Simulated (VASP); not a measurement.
Crystal: ThTi2O6.

```
Th Ti O
1.0
     4.91100   -1.91200    0.00000
     4.91100    1.91200    0.00000
    -3.39392    0.00000    6.16333
Th Ti O
1 2 6
Direct
  0.00000 0.00000 0.00000
  0.17800 0.17800 0.60550
  0.82200 0.82200 0.39450
  0.34000 0.34000 0.88300
  0.66000 0.66000 0.11700
  0.02600 0.02600 0.68600
  0.97400 0.97400 0.31400
  0.70200 0.70200 0.58900
  0.29800 0.29800 0.41100
```

| Item | Value |
| --- | --- |
| Program | VASP 6.6.1 |
| Task | relaxation of cell and atoms |
| Functional | LDA |
| Potentials or basis | VASP PAW LDA potentials, release 64 (Th, Ti_sv, O) |
| Cutoff | 600 eV |
| k mesh | 8 × 8 × 4 |
| Occupations | gaussian, width 0.02 eV |
| Spin | no spin polarisation |

At the start: pressure -5.2 GPa; volume 12.86 Å³/atom.

Where does the relaxation end?

Over 26 steps the energy falls by 47.5 meV/atom and the volume is 12.43 Å³/atom (-3.4 %); space group C2/m (No. 12, to 0.05 Å).

The path:
```tsv
step	energy change (eV)	largest force (eV/Å)	pressure (GPa)	volume (Å³)
1	0.0000	1.4107	-5.24	115.75
2	-0.1784	1.3046	6.57	108.82
3	-0.2862	0.8151	1.40	111.39
4	-0.3630	0.4990	0.05	112.00
5	-0.3633	0.5539	-0.03	112.05
6	-0.3845	0.2677	0.23	112.22
7	-0.3851	0.2508	0.16	112.19
8	-0.4001	0.2132	-0.23	112.45
9	-0.4021	0.2047	-0.44	112.59
10	-0.4107	0.1420	0.31	112.18
11	-0.4119	0.2174	0.74	111.94
12	-0.4173	0.1716	0.47	112.03
13	-0.4215	0.1466	-0.19	112.25
14	-0.4217	0.1506	-0.09	112.21
15	-0.4233	0.1057	-0.11	112.18
16	-0.4257	0.0838	-0.12	112.07
17	-0.4257	0.0971	-0.11	112.06
18	-0.4263	0.0615	0.13	111.92
19	-0.4264	0.0568	0.10	111.95
20	-0.4267	0.0390	-0.07	112.00
21	-0.4269	0.0310	-0.25	112.06
22	-0.4271	0.0226	-0.12	111.96
23	-0.4272	0.0337	0.03	111.84
24	-0.4273	0.0221	0.03	111.82
25	-0.4273	0.0190	0.04	111.81
26	-0.4274	0.0082	-0.01	111.83
```

Final structure:
```cif
data_structure
_symmetry_space_group_name_H-M 'P 1'
_symmetry_Int_Tables_number 1
_cell_length_a 5.2424
_cell_length_b 5.2424
_cell_length_c 6.9686
_cell_angle_alpha 117.671
_cell_angle_beta 117.671
_cell_angle_gamma 42.327
_cell_volume 111.83
loop_
_atom_site_label
_atom_site_type_symbol
_atom_site_fract_x
_atom_site_fract_y
_atom_site_fract_z
_atom_site_occupancy
Th1 Th 0.00000 0.00000 0.00000 1
Ti1 Ti 0.17678 0.17678 0.60602 1
Ti2 Ti 0.82322 0.82322 0.39398 1
O1 O 0.34445 0.34445 0.89538 1
O2 O 0.65555 0.65555 0.10462 1
O3 O 0.02398 0.02398 0.68822 1
O4 O 0.97602 0.97602 0.31178 1
O5 O 0.72477 0.72477 0.59850 1
O6 O 0.27523 0.27523 0.40150 1
```

Cost: the LDA cell relaxation behind this (9 atoms in its input) took 19 min of wall time on 4 MPI ranks of AMD EPYC 9R45 (Zen 5). The command was `mpirun -np 4 vasp_std > vasp.out`. The host was shared with other jobs.
